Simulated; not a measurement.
The system is YbB6.

```
Yb B
1.0
     4.14440    0.00000    0.00000
     0.00000    4.14440    0.00000
     0.00000    0.00000    4.14440
Yb B
1 6
Cartesian
  0.0000 0.0000 0.0000
  2.0722 2.0722 3.2865
  2.0722 2.0722 0.8579
  2.0722 3.2865 2.0722
  3.2865 2.0722 2.0722
  2.0722 0.8579 2.0722
  0.8579 2.0722 2.0722
```

Base run:

- Program: an electronic-structure code
- Functional: PBEsol
- Potentials or basis: built-in PAW
- Cutoff: 420 eV (not typed: the program's choice for these potentials)
- k mesh: 7 × 7 × 7
- Occupations: fermi-dirac, width 0.05 eV
- Spin: collinear spin, ferromagnetic start
- Starting moments: [1.0, 0.0, 0.0, 0.0, 0.0, 0.0, 0.0] μB
- Hubbard terms: Yb f U = 2 eV

Its results: band gap on the k mesh 0.16 eV, indirect (least direct gap 0.26 eV); pressure -2.0 GPa; net moment 0.00 μB per cell; largest force 1.540 eV/Å.

Problem. After a change of settings the same cell gave: band gap on the k mesh none (metal or under the smearing width); pressure -2.4 GPa; net moment 0.00 μB per cell; largest force 1.572 eV/Å. Which change was it?
A. functional from PBEsol to PBE; hubbard terms from Yb f U = 2 eV to none; hubbard projectors from ortho-atomic (the default) to none
B. hubbard terms from Yb f U = 2 eV to Yb f U = 4 eV
C. hubbard terms from Yb f U = 2 eV to Yb f U = 1 eV

Solution. C.

Caveats: the magnetic or orbital state may not be the lowest; spin-orbit coupling is left out, which moves the levels of the heavy elements; the PAW data sets come from PBE, with cores solved anew for the run's functional, which leaves a small shift of forces and pressure; forces of over 1 eV/Å show positions far from the minimum, so gaps and moduli don't describe the material at rest; the density of states is complete only up to the lowest level of the last band computed; odd divisions of the mesh miss points on the zone boundary, where band edges often lie, so the gap on the mesh can be too wide (some runs); the starting moments weren't kept (some runs).

Run times: 9 timed runs behind this (inputs of 7 atoms) took 3.8 to 25 s of wall time each (median 24 s), on 4 threads of Arm Neoverse V1 or Arm Neoverse V2. Of these: PBE single point, 3.8 s. Launch command: `dft run input.yaml --threads 4 --pin off --max-ram 11264MiB --backend cpu --events-out ev --progress --plain --runs-dir out`. The hosts were shared, so the times are rough. The program was a development build.
